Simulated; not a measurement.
# TaVN2 (P1) in the unnamed code: convergence with smearing width

Aim: find how far smearing width must go before the results for TaVN2 settle, at PBE. This setting moves, with any that are tied to it; all else stays.

Everything below comes from runs of the unnamed code. Logs are shortened: lines on timing, memory, paths and dates and some standing lists are left out, and cuts for length are marked.

**1. The cell of the first run**

The typed cell holds 4 atoms: a = 3.050 Å, b = 3.050 Å, c = 4.296 Å, α = 90.00°, β = 90.00°, γ = 90.00°.

The cell comes from a database or a generator and needn't be the stable form of this composition.

The cell isn't the ideal one: atoms moved at random, drawn with an rms of 0.05 Å.

**2. With smearing width 0.3 eV**

The input, input.yaml:

```yaml
crystal:
  lattice:
    - [3.049867, 0.0, 0.0]
    - [0.0, 3.049867, 0.0]
    - [0.0, 0.0, 4.296062]
  atoms:
    - { symbol: Ta, position: [-0.000143, -0.023803, 0.001906] }
    - { symbol: V, position: [0.498479, 0.494096, 0.492546], spin: 2.0 }
    - { symbol: "N", position: [0.492357, 0.501891, 0.004919] }
    - { symbol: "N", position: [0.007161, 0.000277, 0.490032] }
hamiltonian:
  xc: pbe
  pseudopotentials: { kind: paw, source: jth }
magnetization:
  spin_polarized: true
kpoints:
  mp_grid: { grid: [6, 6, 5] }
scf:
  occupations: { method: gaussian, width: 0.3 }
output:
  forces: true
  stress: true
  eigenvalues: true
```

Potentials or basis: JTH PAW.

The run is started by

```console
dft run input.yaml --threads 2 --pin off --max-ram 5632MiB --backend cpu --events-out ev --progress --plain --runs-dir out
```

Output:

```text
Warning: the checks of this Ta dataset prove no rule for summing its radial tables, as where they were carried onto another mesh than they were made on, and Gregory's rule is taken, under which a leading mesh point left out moves its sums only by what lay on the interval it spanned. That does not make them correct, and they differ from Quantum ESPRESSO's on this file; a re-export a fraction of a mesh step off can move them. hamiltonian.pseudopotentials.radial_quadrature: simpson_from_first_knot sums it by `pw.x`'s rule; on a PAW file no value gives `pw.x`'s numbers. What more to know: hamiltonian.pseudopotentials.radial_quadrature, in the input reference
Warning: the checks of this V dataset prove no rule for summing its radial tables, as where they were carried onto another mesh than they were made on, and Gregory's rule is taken, under which a leading mesh point left out moves its sums only by what lay on the interval it spanned. That does not make them correct, and they differ from Quantum ESPRESSO's on this file; a re-export a fraction of a mesh step off can move them. hamiltonian.pseudopotentials.radial_quadrature: simpson_from_first_knot sums it by `pw.x`'s rule; on a PAW file no value gives `pw.x`'s numbers. What more to know: hamiltonian.pseudopotentials.radial_quadrature, in the input reference
Warning: the checks of this N dataset prove no rule for summing its radial tables, as where they were carried onto another mesh than they were made on, and Gregory's rule is taken, under which a leading mesh point left out moves its sums only by what lay on the interval it spanned. That does not make them correct, and they differ from Quantum ESPRESSO's on this file; a re-export a fraction of a mesh step off can move them. hamiltonian.pseudopotentials.radial_quadrature: simpson_from_first_knot sums it by `pw.x`'s rule; on a PAW file no value gives `pw.x`'s numbers. What more to know: hamiltonian.pseudopotentials.radial_quadrature, in the input reference
Warning: RAYON_NUM_THREADS=2 ignored (pool sized by the plan → 2); use --threads N
Engine: dft, x86_64-unknown-linux-gnu
Pseudopotentials: kind: paw
Pseudopotential: Ta, paw, valence charge 13, recommended cutoff 1290 eV (normal), Ta.paw
Pseudopotential: V, paw, valence charge 13, recommended cutoff 1410 eV (normal), V.paw
Pseudopotential: N, paw, valence charge 5, recommended cutoff 1320 eV (normal), N.paw
Functional definition: PBE
  parameter kappa = 0.804
  parameter beta = 0.06672455060314922
  exchange = pbe_x(kappa = kappa, mu = beta*pi^2/3)
  correlation = pbe_c(beta = beta)
Crystal: 4 atoms, lattice volume = 39.961 Å³
Basis set: ecut = 1410 eV, 4855 PW (Γ), exchange–correlation on 80×80×108 points (8 copies of the dense FFT grid, shifted against one another)
Bands: 23, of which v1, the nominal top of the filled ones, is band 18 counted from 1 (17 counted from 0)
Symmetry: 1 space group operations
Space group: P1 (ITA 1), of the structure as read, at distance tolerance 3.4e-5 Å
Magnetic group: BNS 1.1 (UNI 1), of the structure as read, at distance tolerance 3.4e-5 Å
k-points: 92 of 180 (time reversal used)
Non-local potential: Ta, projectors of the file, l = 0: 2, l = 1: 2, l = 2: 2
Non-local potential: V, projectors of the file, l = 0: 2, l = 1: 2, l = 2: 2
Non-local potential: N, projectors of the file, l = 0: 2, l = 1: 2
PAW form: soft (Blöchl's): semilocal exchange-correlation on the pseudo side does not see the compensation charge
PAW one-centre angular grid: Ta, 590 points (default); XC on 126 of its mesh's 976 points in the sphere
PAW one-centre angular grid: V, 590 points (default); XC on 64 Gauss nodes
PAW one-centre angular grid: N, 110 points (default); XC on 64 Gauss nodes
Initial density: superposition of atomic densities (chi_scale 0.1, normalization cell, long waves kept (reshape's long-wave potential 0.00 eV rms))
Starting moments: Σ|m| = 2 μB on 1 of 4 sites
Initial wavefunctions: pseudopotential atomic-orbital guess
Functional: x = pbe(κ = 0.804, μ = 0.2195149727645171), c = pbe(β = 0.06672455060314922)
SCF iter   1: F=—  HF=-13577.158469 eV  |F-HF|=—  |Δ(HF+E_count)|=         —  Δρ=5.34e-2 (↑5.34e-2 ↓4.66e-2)  dr2=2.27e0  dr2_m=4.58e-1  M=1.059 μB ∫|m|=1.181 μB  β_m=0.30  ethr=3.10e-3  ⟨swp⟩=5.0  Hψ=21115  notcnv=0
Mixer restart at iter 1: flushing history
preconditioner: auto → Kerker (q_TF=auto, 2.681 Å⁻¹)  [metal: Δε(μ)=0.007 eV  Ē_g=9.405 eV  σ=0.300 eV  W_gap=0.01  n_scr=14 (ndim 8)  ℏωp=26.3 eV  f_vac=0.000  D(μ)=2.35/eV (n_scr^D=28)]
spin=Collinear: Kerker preconditioning applied to the charge; magnetization (m = ρ↑ − ρ↓) channel mixes plain (no charge-response kernel on spin).
SCF iter   2: F=—  HF=-13576.781190 eV  |F-HF|=—  |Δ(HF+E_count)|=   3.77e-1  Δρ=3.18e-2 (↑3.18e-2 ↓3.17e-2)  dr2=7.74e-1  dr2_m=2.06e-1  M=1.079 μB ∫|m|=1.210 μB  β_m=0.51  ethr=3.10e-3  ⟨swp⟩=1.5  Hψ=5818  notcnv=0  defer=4
SCF iter   3: F=—  HF=-13576.769301 eV  |F-HF|=—  |Δ(HF+E_count)|=   1.19e-2  Δρ=1.00e-2 (↑8.90e-3 ↓1.00e-2)  dr2=9.43e-2  dr2_m=1.28e-2  M=1.086 μB ∫|m|=1.234 μB  β_m=0.68  ethr=2.15e-3  ⟨swp⟩=2.2  Hψ=8115  notcnv=0  defer=5
SCF iter   4: F=—  HF=-13576.758616 eV  |F-HF|=—  |Δ(HF+E_count)|=   1.07e-2  Δρ=1.90e-3 (↑1.90e-3 ↓1.81e-3)  dr2=3.95e-3  dr2_m=1.44e-4  M=1.071 μB ∫|m|=1.231 μB  β_m=0.84  ethr=2.62e-4  ⟨swp⟩=2.0  Hψ=5826  notcnv=0  defer=5
SCF iter   5: F=—  HF=-13576.763818 eV  |F-HF|=—  |Δ(HF+E_count)|=   5.20e-3  Δρ=1.55e-3 (↑1.55e-3 ↓6.59e-4)  dr2=2.12e-3  dr2_m=1.58e-4  M=1.051 μB ∫|m|=1.218 μB  β_m=0.92  ethr=1.10e-5  ⟨swp⟩=2.0  Hψ=7940  notcnv=0  defer=5
SCF iter   6: F=—  HF=-13576.764007 eV  |F-HF|=—  |Δ(HF+E_count)|=   1.90e-4  Δρ=5.95e-4 (↑5.95e-4 ↓5.22e-4)  dr2=4.36e-4  dr2_m=2.99e-6  M=1.051 μB ∫|m|=1.218 μB  β_m=0.81  ethr=5.90e-6  ⟨swp⟩=2.2  Hψ=7294  notcnv=0  defer=5
SCF iter   7: F=—  HF=-13576.764056 eV  |F-HF|=—  |Δ(HF+E_count)|=   4.81e-5  Δρ=1.66e-4 (↑1.09e-4 ↓1.66e-4)  dr2=3.49e-5  dr2_m=1.15e-6  M=1.048 μB ∫|m|=1.216 μB  β_m=0.91  ethr=1.21e-6  ⟨swp⟩=2.0  Hψ=6226  notcnv=0  defer=5
SCF iter   8: F=—  HF=-13576.764064 eV  |F-HF|=—  |Δ(HF+E_count)|=   8.81e-6  Δρ=4.99e-5 (↑4.99e-5 ↓2.56e-5)  dr2=7.84e-7  dr2_m=3.19e-7  M=1.047 μB ∫|m|=1.214 μB  β_m=0.95  ethr=9.69e-8  ⟨swp⟩=2.4  Hψ=6615  notcnv=0  defer=5
SCF iter   9: F=—  HF=-13576.764064 eV  |F-HF|=—  |Δ(HF+E_count)|=   1.45e-7  Δρ=1.60e-5 (↑1.32e-5 ↓1.60e-5)  dr2=3.62e-7  dr2_m=5.67e-9  M=1.047 μB ∫|m|=1.214 μB  β_m=0.88  ethr=2.18e-9  ⟨swp⟩=2.0  Hψ=7513  notcnv=0  defer=5
SCF iter  10: F=—  HF=-13576.764064 eV  |F-HF|=—  |Δ(HF+E_count)|=   4.56e-8  Δρ=1.20e-5 (↑1.20e-5 ↓5.00e-6)  dr2=4.22e-8  dr2_m=2.40e-8  M=1.047 μB ∫|m|=1.214 μB  β_m=0.94  ethr=1.00e-9  ⟨swp⟩=2.0  Hψ=5927  notcnv=0  defer=5
SCF iter  11: F=—  HF=-13576.764064 eV  |F-HF|=—  |Δ(HF+E_count)|=   1.08e-9  Δρ=7.41e-6 (↑7.41e-6 ↓1.68e-6)  dr2=3.00e-8  dr2_m=5.53e-9  M=1.046 μB ∫|m|=1.214 μB  β_m=0.97  ethr=1.17e-10  ⟨swp⟩=2.0  Hψ=5053  notcnv=0  defer=5
SCF iter  12: F=-13576.764064 eV  HF=-13576.764064 eV  |F-HF|=3.53e-9  |Δ(HF+E_count)|=  2.29e-10  Δρ=1.76e-6 (↑1.76e-6 ↓9.09e-7)  dr2=3.71e-9  dr2_m=1.08e-10  M=1.046 μB ∫|m|=1.214 μB  ethr=8.33e-11  ⟨swp⟩=2.3  Hψ=13270  notcnv=0
SCF 1 converged in 12 iterations: F = -13576.764064 eV  dr2 = 3.71e-9
SCF converged after 12 iterations
Magnetization: 1.0465 μB (18.5232 up, 17.4768 down)
Absolute magnetization: 1.2152 μB (∫|ρ↑−ρ↓|, with the PAW one-centre terms)
Spin contamination: 0.0570 ħ² per cell (⟨S²⟩ above its minimum at these occupations)
Per-site moments (μB) at R_I (Å): [(-0.03644404955818808, 0.8602297268376565), (0.8644028891974994, 0.8642262414462919), (0.01605603241345338, 0.8602297268376565), (0.021926426515788022, 0.8655996573792796)]
Free energy (F): -13576.764064 eV
Harris-Foulkes:  -13576.764064 eV  (|F-HF|=3.53e-9)
Internal energy: -13576.649264 eV  (E = F + TS)
E sigma→0 (E₀):  -13576.706664 eV
Entropy (-TS):   -0.114800 eV (-28.700 meV/atom)
Fermi energy:    19.470344 eV
--- Per-component energies (eV) ---
  E_band       = -162.115219
  E_kinetic    = 756.100046
  E_local      = -1281.375928  (includes V_loc(G=0)·N_el)
  E_nonlocal   = -62.473116
  E_hartree    = 632.576474
  E_xc         = -475.197301
  E_vxc        = -416.242265  (∫ρ·V_xc dr)
  E_paw        = -9702.029093  (= ΣΔE_a)
  E_vpaw       = -423.275582  (= ΣTr[D̂ρ^β])
  E_aug_tail   = 0.000129  (compensation charges beyond the density's cutoff)
  E_ewald      = -3444.250476
  E_smearing   = -0.114800  (= −TS)
  E_closure    = 0.000000  (closes the sum)
  Σ components = -13576.764064   (vs F -13576.764064, Δ=0.00e0)
--- Forces (eV/Å), atoms counted from 1 ---
  atom   1  Ta    -0.27906017     0.97088229    -0.50654687
  atom   2  V      0.15738910     0.05678945     0.44497098
  atom   3  N      0.33383299    -0.91867030    -0.55905741
  atom   4  N     -0.21215777    -0.10898383     0.62064426
  max |Σ_I F_I| component: 1.76e-5 eV/Å
--- Stress (GPa, compression-positive) ---
        1.516267      -0.438338      -0.012610
       -0.438338       0.920078       0.049583
       -0.012610       0.049583       0.719782
  P = ⅓ Tr σ = 1.0520 GPa (10.520 kbar)
--- Band table (eV; the first three rows and the last of 184) ---
  k-point 0 ↑: bands = ["-49.9949", "-45.9972", "-19.8972", "-19.8167", "-19.8118", "-16.5293", "-16.3625", "-16.3557", "1.2101", "2.8615", "12.9997", "14.4289", "15.2667", "15.6128", "16.4662", "16.5251", "16.5812", "17.6855", "17.7765", "17.8494", "19.1171", "19.2457", "21.2341"]
  k-point 1 ↑: bands = ["-49.9947", "-45.9973", "-19.8949", "-19.8159", "-19.8110", "-16.5473", "-16.3633", "-16.3565", "1.4238", "2.9799", "12.5389", "14.5054", "14.7555", "15.1845", "15.5995", "15.9692", "16.0608", "17.4975", "18.4899", "18.5340", "19.1920", "20.3513", "21.1451"]
  k-point 2 ↑: bands = ["-49.9945", "-45.9976", "-19.8911", "-19.8147", "-19.8097", "-16.5762", "-16.3646", "-16.3578", "1.8047", "3.1821", "11.9541", "12.9062", "14.6120", "15.0601", "15.4325", "15.4553", "15.9004", "16.8777", "19.2519", "19.4482", "19.5103", "21.0114", "21.1543"]
  k-point 91 ↓: bands = ["-49.9781", "-44.9403", "-18.9811", "-18.9763", "-18.7581", "-16.8365", "-16.8262", "-16.5338", "2.5662", "4.0676", "12.7890", "12.8281", "13.0538", "13.4529", "13.7226", "13.7419", "19.0587", "19.0897", "20.7937", "20.8262", "21.1993", "21.5401", "22.0942"]
```

It took 30 s on 2 threads of Intel Xeon Platinum 8488C (Sapphire Rapids), shared host; peak memory 1.1 GiB.

What came out:

- Free energy: -13576.7641 eV
- Pressure: 1.1 GPa
- Largest force: 1.130 eV/Å
- Band gap on the k mesh: none (metal or under the smearing width)
- Net moment: 1.05 μB per cell
- Absolute moment: 1.22 μB per cell
- Site moments: Ta -0.04; V +0.86; N +0.02 μB

**3. With smearing width 0.2 eV**

Changes to input.yaml since step 2:

```diff
@@ -18,3 +18,3 @@
 scf:
-  occupations: { method: gaussian, width: 0.3 }
+  occupations: { method: gaussian, width: 0.2 }
 output:
```

Potentials or basis: JTH PAW.

The run is started by

```console
dft run input.yaml --threads 2 --pin off --max-ram 5632MiB --backend cpu --events-out ev --progress --plain --runs-dir out
```

Wall time 29 s (2 threads of Intel Xeon Platinum 8488C (Sapphire Rapids), shared host); peak memory 1.1 GiB.

Results:

```
Free energy            : -13576.7327 eV
Pressure               : 0.9 GPa
Largest force          : 1.126 eV/Å
Band gap on the k mesh : none (metal or under the smearing width)
Net moment             : 1.06 μB per cell
Absolute moment        : 1.23 μB per cell
Site moments           : Ta -0.04; V +0.88; N +0.02 μB
```

**4. With smearing width 0.15 eV**

Changes to input.yaml since step 3:

```diff
@@ -18,3 +18,3 @@
 scf:
-  occupations: { method: gaussian, width: 0.2 }
+  occupations: { method: gaussian, width: 0.15 }
 output:
```

The run is started by

```console
dft run input.yaml --threads 2 --pin off --max-ram 5632MiB --backend cpu --events-out ev --progress --plain --runs-dir out
```

Wall time 29 s (2 threads of Intel Xeon Platinum 8488C (Sapphire Rapids), shared host); peak memory 1.1 GiB.

Results:

* Free energy: -13576.7221 eV
* Pressure: 0.8 GPa
* Largest force: 1.124 eV/Å
* Band gap on the k mesh: none (metal or under the smearing width)
* Net moment: 1.06 μB per cell
* Absolute moment: 1.22 μB per cell
* Site moments: Ta -0.04; V +0.87; N +0.02 μB

**5. With smearing width 0.1 eV**

Changes to input.yaml since step 4:

```diff
@@ -18,3 +18,3 @@
 scf:
-  occupations: { method: gaussian, width: 0.15 }
+  occupations: { method: gaussian, width: 0.1 }
 output:
```

The run is started by

```console
dft run input.yaml --threads 2 --pin off --max-ram 5632MiB --backend cpu --events-out ev --progress --plain --runs-dir out
```

It took 29 s on 2 threads of Intel Xeon Platinum 8488C (Sapphire Rapids), shared host; peak memory 1.1 GiB.

What came out:

| Quantity | Value |
| --- | --- |
| Free energy | -13576.7148 eV |
| Pressure | 0.7 GPa |
| Largest force | 1.127 eV/Å |
| Band gap on the k mesh | none (metal or under the smearing width) |
| Net moment | 1.05 μB per cell |
| Absolute moment | 1.21 μB per cell |
| Site moments | Ta -0.03; V +0.86; N +0.02 μB |

**6. With smearing width 0.05 eV**

Changes to input.yaml since step 5:

```diff
@@ -18,3 +18,3 @@
 scf:
-  occupations: { method: gaussian, width: 0.1 }
+  occupations: { method: gaussian, width: 0.05 }
 output:
```

Potentials or basis: JTH PAW.

The run is started by

```console
dft run input.yaml --threads 2 --pin off --max-ram 5632MiB --backend cpu --events-out ev --progress --plain --runs-dir out
```

Wall time 29 s (2 threads of Intel Xeon Platinum 8488C (Sapphire Rapids), shared host); peak memory 1.1 GiB.

The run converged. Its results:

```
Free energy            : -13576.7106 eV
Pressure               : 0.6 GPa
Largest force          : 1.135 eV/Å
Band gap on the k mesh : none (metal or under the smearing width)
Net moment             : 1.05 μB per cell
Absolute moment        : 1.19 μB per cell
Site moments           : Ta -0.03; V +0.85; N +0.02 μB
```

**7. With smearing width 0.025 eV**

Changes to input.yaml since step 6:

```diff
@@ -18,3 +18,3 @@
 scf:
-  occupations: { method: gaussian, width: 0.05 }
+  occupations: { method: gaussian, width: 0.025 }
 output:
```

The run is started by

```console
dft run input.yaml --threads 2 --pin off --max-ram 5632MiB --backend cpu --events-out ev --progress --plain --runs-dir out
```

Run time: 35 s. Hardware: 2 threads of Intel Xeon Platinum 8488C (Sapphire Rapids), shared host; peak memory 1.1 GiB.

It converged, with:

```
Free energy            : -13576.7095 eV
Pressure               : 0.5 GPa
Largest force          : 1.139 eV/Å
Band gap on the k mesh : none (metal or under the smearing width)
Net moment             : 1.04 μB per cell
Absolute moment        : 1.19 μB per cell
Site moments           : Ta -0.03; V +0.85; N +0.02 μB
```

**8. With smearing width 0.01 eV**

Changes to input.yaml since step 7:

```diff
@@ -18,3 +18,3 @@
 scf:
-  occupations: { method: gaussian, width: 0.025 }
+  occupations: { method: gaussian, width: 0.01 }
 output:
```

The run is started by

```console
dft run input.yaml --threads 2 --pin off --max-ram 5632MiB --backend cpu --events-out ev --progress --plain --runs-dir out
```

It took 39 s on 2 threads of Intel Xeon Platinum 8488C (Sapphire Rapids), shared host; peak memory 1.1 GiB.

The run converged. Its results:

```yaml
Free_energy: -13576.7092 eV
Pressure: 0.5 GPa
Largest_force: 1.141 eV/Å
Band_gap_on_the_k_mesh: none (metal or under the smearing width)
Net_moment: 1.04 μB per cell
Absolute_moment: 1.19 μB per cell
Site_moments: Ta -0.03; V +0.85; N +0.02 μB
```

**9. With smearing width 0.005 eV**

Changes to input.yaml since step 8:

```diff
@@ -18,3 +18,3 @@
 scf:
-  occupations: { method: gaussian, width: 0.01 }
+  occupations: { method: gaussian, width: 0.005 }
 output:
```

Potentials or basis: JTH PAW.

The run is started by

```console
dft run input.yaml --threads 2 --pin off --max-ram 5632MiB --backend cpu --events-out ev --progress --plain --runs-dir out
```

Run time: 36 s. Hardware: 2 threads of Intel Xeon Platinum 8488C (Sapphire Rapids), shared host; peak memory 1.1 GiB.

Results (log left out):

```yaml
Free_energy: -13576.7092 eV
Pressure: 0.5 GPa
Largest_force: 1.141 eV/Å
Net_moment: 1.04 μB per cell
Absolute_moment: 1.19 μB per cell
Site_moments: Ta -0.03; V +0.85; N +0.02, +0.03 μB
```

**10. The series at a glance**

```csv
smearing width,"energy less the tightest run, at zero smearing (meV/atom)",pressure (GPa),largest force (eV/Å),absolute moment (μB),SCF cycles,CPU time (s),peak memory (GiB)
0.3 eV,0.64,1.05,1.130,1.22,12,59,1.1
0.2 eV,0.25,0.88,1.126,1.23,11,57,1.1
0.15 eV,0.11,0.77,1.124,1.22,11,57,1.1
0.1 eV,0.03,0.65,1.127,1.21,11,57,1.1
0.05 eV,0.01,0.56,1.135,1.19,11,57,1.1
0.025 eV,0.00,0.53,1.139,1.19,13,69,1.1
0.01 eV,0.01,0.52,1.141,1.19,14,76,1.1
0.005 eV,0.00,0.51,1.141,1.19,13,70,1.1
```

Against the tightest run, the energy stays within 1 meV/atom from 0.3 eV on; the pressure stays within 0.1 GPa from 0.05 eV on; the largest force stays within 0.005 eV/Å from 0.025 eV on; the absolute moment stays within 0.02 μB from 0.05 eV on. Narrower smearing needs a denser k mesh, so at a fixed mesh the narrowest width isn't the most accurate. The tightest run that finished is the yardstick and may itself not be fully converged.
